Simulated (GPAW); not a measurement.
Here is a GPAW 26.7.0 calculation.

run.py

```python
from ase import Atoms
from ase.dft.bandgap import bandgap
from ase.io import write
from ase.units import Bohr, GPa
from gpaw import GPAW, PW
from gpaw.elf import elf_from_dft_calculation

atoms = Atoms(['La', 'Sb'],
              cell=[[0.0, 3.245, 3.245],
                    [3.245, 0.0, 3.245],
                    [3.245, 3.245, 0.0]],
              scaled_positions=[[0.0, 0.0, 0.0],
                                [0.5, 0.5, 0.5]],
              pbc=True)

calc = GPAW(mode=PW(800),
            xc='MGGA_X_R2SCAN+MGGA_C_R2SCAN',
            kpts={'size': (7, 7, 7), 'gamma': True},
            occupations={'name': 'fermi-dirac', 'width': 0.05},
            nbands=27,
            convergence={'density': 1e-05, 'energy': 1e-05},
            maxiter=150,
            txt='gpaw.txt')
atoms.calc = calc
energy = atoms.get_potential_energy()
forces = atoms.get_forces()
stress = atoms.get_stress()
calc.write('gs.gpw')
write('result.traj', atoms)
print(f'Energy: {energy:.6f} eV')
print('Forces (eV/A):')
print(forces.round(4))
print('Stress (GPa):', (stress / GPa).round(3))
print('Fermi level:', round(calc.get_fermi_level(), 4), 'eV')
print(f'Gap: {bandgap(calc)[0]:.4f} eV, direct: {bandgap(calc, direct=True)[0]:.4f} eV')

# fields on the real-space grid
write('density.cube', atoms, data=calc.get_pseudo_density() * Bohr**3)
write('potential.cube', atoms, data=calc.get_electrostatic_potential())
write('elf.cube', atoms, data=elf_from_dft_calculation(calc).data)
```

Potentials or basis: GPAW PAW data sets (gpaw-data 1.2.1), pw.

Run with:

```console
$ OMP_NUM_THREADS=1 python run.py
```

**Question.** Predict the pressure.

**Answer.** 2.0 GPa.

**Question.** Predict the band gap on the k mesh.

**Answer.** None (metal or under the smearing width).

Caveat: one-centre terms of the f shell are cut off; the PAW data sets were made with another functional, which shifts forces and pressure a little. The run has no spin-orbit coupling, so splittings on La, Sb are missing.

The GPAW run behind this (2 atoms in its input) took 5.9 min on one thread of Arm Neoverse N1. The host was shared, so the time is rough.
